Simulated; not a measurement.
## Bands of NbSb2

```
Nb Sb
1.0
     5.10900   -1.81500    0.00000
     5.10900    1.81500    0.00000
    -4.16127    0.00000    7.19882
Nb Sb
2 4
Cartesian
  0.7629 0.0000 1.3707
  5.2939 0.0000 5.8282
  3.6709 0.0000 0.8120
  2.3858 0.0000 6.3868
  6.7752 0.0000 3.3503
  -0.7185 0.0000 3.8485
```

Atom numbers follow the list: Nb1, Nb2, Sb3, Sb4, Sb5, Sb6.

The structure is an experimental refinement, used without relaxation.

Spin–orbit coupling is left out, though it moves levels of the heavy atoms by tenths of an eV or more.

Computed with an electronic-structure code, DFT, PBE, all-electron LAPW, scalar-relativistic.

Numerical set-up: a Γ-centred 10×10×5 k mesh, Fermi–Dirac smearing of 0.05 eV, basis error target 1 meV/atom, no spin polarisation.

Points in fractions of the reciprocal vectors of this cell: Γ (0, 0, 0), C (-0.292, 0.292, 0), C2 (-0.708, -0.292, 0), Y2 (-0.5, -0.5, 0), M2 (-0.5, -0.5, 0.5), D (-0.734, -0.266, 0.5), D2 (-0.266, 0.266, 0.5), A (0, 0, 0.5). The path joins them by straight lines in the order Γ–C–C2–Y2–Γ–M2–D–D2–A; legs that retrace an earlier one aren't tabulated. Energies are in eV from the Fermi level.

(1) Is there a gap?

(2) List the levels between -14 and 6 eV at the symmetry points.

Results:

(1) None at this level of theory (metallic, semimetallic, or a small gap that the functional closes).

(2) 
Γ: -12.52, -10.51, -8.93, -7.38, -5.56, -4.65, -4.09, -2.61, -1.75, -1.64, -1.56, -1.50, -0.95, -0.79, -0.33, 0.50, 1.34, 2.25, 2.35, 2.83, 3.10, 3.18, 4.10, 4.25, 4.54, 4.69, 4.76, 5.93
C: -9.92, -9.26, -9.17, -8.96, -5.74, -4.93, -3.95, -3.29, -2.80, -2.44, -2.20, -2.09, -1.42, -1.29, -1.01, 0.64, 0.92, 1.28, 1.59, 2.05, 2.77, 3.93, 3.99, 4.13, 4.18, 4.89, 5.76
C2: -9.92, -9.26, -9.17, -8.96, -5.74, -4.93, -3.95, -3.29, -2.80, -2.44, -2.20, -2.09, -1.42, -1.29, -1.01, 0.64, 0.92, 1.28, 1.59, 2.05, 2.77, 3.93, 3.99, 4.13, 4.18, 4.89, 5.76
Y2: -10.87, -10.61, -10.28, -9.60, -4.18, -3.95, -3.70, -2.51, -1.97, -1.82, -1.59, -0.77, -0.66, -0.27, 0.01, 0.36, 0.48, 1.78, 2.28, 2.46, 2.99, 3.28, 3.86, 4.03, 5.11, 5.22, 5.25
M2: -11.11, -10.94, -9.45, -9.43, -5.42, -5.24, -2.23, -1.70, -1.61, -1.51, -1.39, -0.95, -0.53, -0.52, 0.05, 0.31, 1.11, 1.57, 1.70, 2.70, 2.97 (×2), 3.91, 4.23, 4.32, 4.88, 5.01, 5.76
D: -10.00, -9.35, -8.82, -8.79, -5.53, -5.16, -4.07, -3.27, -2.87, -2.74, -2.34, -2.14, -1.74, -1.62, -0.51, 0.85, 1.11, 1.45, 1.91, 2.27, 2.42, 2.76, 4.31, 4.34, 4.62, 4.71, 5.30, 5.95
D2: -10.00, -9.35, -8.82, -8.79, -5.53, -5.16, -4.07, -3.27, -2.87, -2.74, -2.34, -2.14, -1.74, -1.62, -0.51, 0.85, 1.11, 1.45, 1.91, 2.27, 2.42, 2.76, 4.31, 4.34, 4.62, 4.71, 5.30, 5.95
A: -12.12, -11.39, -8.50, -7.32, -4.97, -4.54, -3.96, -3.13, -1.84, -1.80, -1.78, -1.53, -1.07, -0.80, -0.15, 0.12, 1.74, 1.82, 1.83, 2.67, 2.96, 3.19, 4.08, 4.39, 4.78, 5.26, 5.31, 5.96

Timing: the run behind this (6 atoms in its input) took 3.8 min of wall time on 2 threads (processor not recorded). The program was a development build.
